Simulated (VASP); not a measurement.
Input of a VASP 6.6.1 run:

POSCAR

```
WS2
1.0
    3.1734694636     -0.0000000000      0.0000000000
   -1.5867347318      2.7483051696      0.0000000000
    0.0000000000      0.0000000000     21.1250000000
  S               W
     2     1
Direct
     0.3333333300000021    0.6666666699999979    0.4260126428135435
     0.3333333300000021    0.6666666699999979    0.5739873571864565
     0.6666666699999979    0.3333333300000021    0.5000000000000000
```

The input INCAR.step1:

```
  PREC = Accurate
  ENCUT = 600
  EDIFF = 1E-8
  ISMEAR = 0
  SIGMA = 0.03
  LREAL = F
  LASPH = T
  NELM = 120
  ALGO = Normal
  ISIF = 2
  LWAVE = F
  LCHARG = F
  METAGGA = R2SCAN
  LMIXTAU = T
  LUSE_VDW = T
  IVDW_NL = 2
  BPARAM = 11.95
  CPARAM = 0.0093
  LATTICE_CONSTRAINTS = .TRUE. .TRUE. .FALSE.
  KPAR = 2
  IBRION = 2
  NSW = 40
  EDIFFG = -0.002
```

File INCAR.step2:

```
  PREC = Accurate
  ENCUT = 600
  EDIFF = 1E-8
  ISMEAR = 0
  SIGMA = 0.03
  LREAL = F
  LASPH = T
  NELM = 120
  ALGO = Normal
  ISIF = 2
  LWAVE = F
  LCHARG = F
  METAGGA = R2SCAN
  LMIXTAU = T
  LUSE_VDW = T
  IVDW_NL = 2
  BPARAM = 11.95
  CPARAM = 0.0093
  LATTICE_CONSTRAINTS = .TRUE. .TRUE. .FALSE.
  KPAR = 2
  IBRION = 6
  NFREE = 2
  POTIM = 0.015
  NSW = 1
```

KPOINTS

```
Automatic mesh
0
Gamma
  12 12 1
```

Potentials or basis: VASP PAW PBE potentials, release 64 (S, W_sv).

The run is started by

```bash
$ cat potpaw_PBE.64/S/POTCAR potpaw_PBE.64/W_sv/POTCAR > POTCAR
$ cp INCAR.step1 INCAR
$ mpirun -np 2 vasp_std > vasp.out
$ cp CONTCAR POSCAR
$ cp INCAR.step2 INCAR
$ mpirun -np 2 vasp_std > vasp.out
```

Predict the highest phonon frequency at Γ, LO-TO splitting left out.

439 cm⁻¹.

Phonon frequencies in cm⁻¹ (negative: imaginary):
| q point | frequencies |
| --- | --- |
| (0.000, 0.000, 0.000) | 0 0 0 296 296 356 356 421 439 |

 The run has no spin-orbit coupling, so splittings on W are missing.

Run time: the VASP run behind this took 1.9 h (wall time) on 2 MPI ranks of Intel Xeon 6975P-C (Granite Rapids). The host was shared with other jobs, which can slow a run.
